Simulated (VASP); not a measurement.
Runs of VASP 6.6.1 on LuNiC2. Symmetry: Amm2, No. 38, orthorhombic system. The conventional cell has a = 3.448 Å, b = 4.457 Å, c = 5.914 Å, α = 90.00°, β = 90.00°, γ = 90.00°. Lu (site symmetry mm2) has 8 C at 2.56 to 2.60 Å and 6 Ni at 2.88 to 2.89 Å as nearest neighbours. Ni (site symmetry mm2) is surrounded by 4 C at 1.91 to 1.96 Å. C (site symmetry m) is surrounded by 1 C at 1.37 Å. The cell is a database's computed one.

| task | level | spin | cell | k mesh | cutoff (eV) | mesh quality | gap on the mesh (eV) | pressure (GPa) | moment (μB) | relaxed volume (Å³/atom) | largest force (eV/Å) |
| --- | --- | --- | --- | --- | --- | --- | --- | --- | --- | --- | --- |
| band structure | RPBE | collinear, ferromagnetic start | as given | 8 × 8 × 8 | 520 | not flagged | - | 9.4 | 0.00 | - | (a) |
| relaxation of cell and atoms | RPBE | collinear, ferromagnetic start | relaxed | 6 × 6 × 6 | 600 | not flagged | none | 0.0 | 0.00 | 11.95 | - |
| band structure | revPBE | collinear, ferromagnetic start | as given | 8 × 8 × 8 | 520 | not flagged | - | 8.2 | 0.00 | - | (b) |
| band structure | PBEsol | collinear, ferromagnetic start, SOC | as given | 5 × 5 × 5 | 520 | coarse | - | - | 0.00 | - | - |
| relaxation of cell and atoms | revPBE | collinear, ferromagnetic start | relaxed | 6 × 6 × 6 | 600 | not flagged | none | 0.0 | 0.00 | 11.88 | - |

Alike in all rows: potentials or basis VASP PAW PBE potentials, release 64 (Lu, Ni, C); smearing fermi-dirac 0.05 eV.

Problem. Fill in the values left out.

Solution. (a) 0.19; (b) 0.17.

Caveats: some runs use coarse meshes; the PAW data sets were made with another functional, which shifts forces and pressure a little; spin-orbit coupling is left out, which moves the levels of the heavy elements (some runs).

A k mesh can miss the band edges, and rows without SOC leave out spin-orbit coupling on Lu.

A gap of «none» marks a metal or a gap under the smearing width.

Runs at the PBE level aren't shown here.

Wall times with 4 atoms in the input: revPBE band structure, 5.9 min; RPBE band structure, 6.5 min; revPBE cell relaxation, 13 min; PBEsol band structure with spin-orbit coupling, 15 min; RPBE cell relaxation, 23 min. They ran on one MPI rank of Intel Xeon Platinum 8488C (Sapphire Rapids). Launch command of the longest: `mpirun -np 1 vasp_std > vasp.out`. This isn't a like-for-like benchmark. The hosts were shared with other jobs.
